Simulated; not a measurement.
The calculation used DFT PBE, scalar-relativistic, plane waves, PAW. Settings: cutoff 420 eV, Γ-centred meshes spaced at most about 0.3 Å⁻¹, and about 0.25 Å⁻¹ or finer for metals (2π included), Gaussian smearing. Spin is collinear.

Each guess is relaxed in cell and atoms at zero pressure, on a coarse mesh first where it starts far from rest and then on a converged one. The steps can't lower the symmetry of the start, but it can rise. Energies are static (0 K, no zero-point motion).

This guess for MnPt (collinear spin from parallel moments) isn't its lowest structure:

```cif
data_structure
_symmetry_space_group_name_H-M 'F-43m'
_symmetry_Int_Tables_number 216
_cell_length_a 5.2693
_cell_length_b 5.2693
_cell_length_c 5.2693
_cell_angle_alpha 90.000
_cell_angle_beta 90.000
_cell_angle_gamma 90.000
_cell_volume 146.30
loop_
_atom_site_label
_atom_site_type_symbol
_atom_site_symmetry_multiplicity
_atom_site_Wyckoff_symbol
_atom_site_fract_x
_atom_site_fract_y
_atom_site_fract_z
_atom_site_occupancy
Mn1 Mn 4 a 0.00000 0.00000 0.00000 1
Pt1 Pt 4 d 0.25000 0.25000 0.75000 1
```

Problem. Where does the relaxation end?

Solution. F-43m at 18.3 Å³/atom → F-43m (zinc blende type) at 23.6 Å³/atom. Conventional cell: a = 5.737 Å. Around Mn lie 4 Pt at 2.48 Å; Pt has 4 Mn at 2.48 Å.

```xyz
2
Lattice="0.0000 2.8687 2.8687 2.8687 0.0000 2.8687 2.8687 2.8687 0.0000" Properties=species:S:1:pos:R:3 pbc="T T T"
Mn    0.0000    0.0000    0.0000
Pt    1.4344    1.4344    1.4344
```

Problem. How far does this end lie above the lowest form of MnPt relaxed in the same way, and what is that form?

Solution. It lies 1.06 eV/atom above the lowest of the 9 forms computed, a structure that the Crystallography Open Database (COD) lists, of the tetragonally distorted caesium chloride type. Space group P4/mmm (No. 123), tetragonal, a = 2.937 Å, c = 3.509 Å. Mn has 8 Pt at 2.72 Å and 4 Mn at 2.94 Å; around Pt lie 8 Mn at 2.72 Å and 4 Pt at 2.94 Å. That form has 15.1 Å³/atom and no gap on its mesh, nor has the guess's end. Counting all near atoms (those within 1.25 times the shortest distance at each site), the guess's end has Mn 4, Pt 4 and the lowest form has Mn 12, Pt 12.

These runs have no spin–orbit coupling, which can matter for Pt. Another magnetic order may lie lower. Some types were kept out of the candidates beforehand, so the set may lack a known form.

The relaxation only swells the zinc blende guess, whose starting bonds were too short, and leaves it 1.06 eV/atom above the tetragonal form. Four neighbours suit compounds whose electrons fill directed sp³ bonds, but MnPt is a metal held together largely by Mn 3d–Pt 5d hybridisation and delocalised sp electrons, which favour dense packing. The open network has shorter Mn–Pt contacts, 2.48 Å against 2.72 Å, as expected when bonding is shared among fewer neighbours. Those stronger individual contacts evidently don't make up for the loss of the other Mn–Pt contacts and of the close Mn–Mn and Pt–Pt contacts.

The tetragonal lowest form agrees with the known ordered structure of MnPt, in which neighbouring Mn moments within a layer are antiparallel. If the moments stayed parallel here, the computed axial ratio probably carries an error from magnetoelastic coupling. Since symmetry fixes both sites in the zinc blende cell and leaves only its volume free, its survival doesn't show that it is a local minimum against shear or phonon distortions.
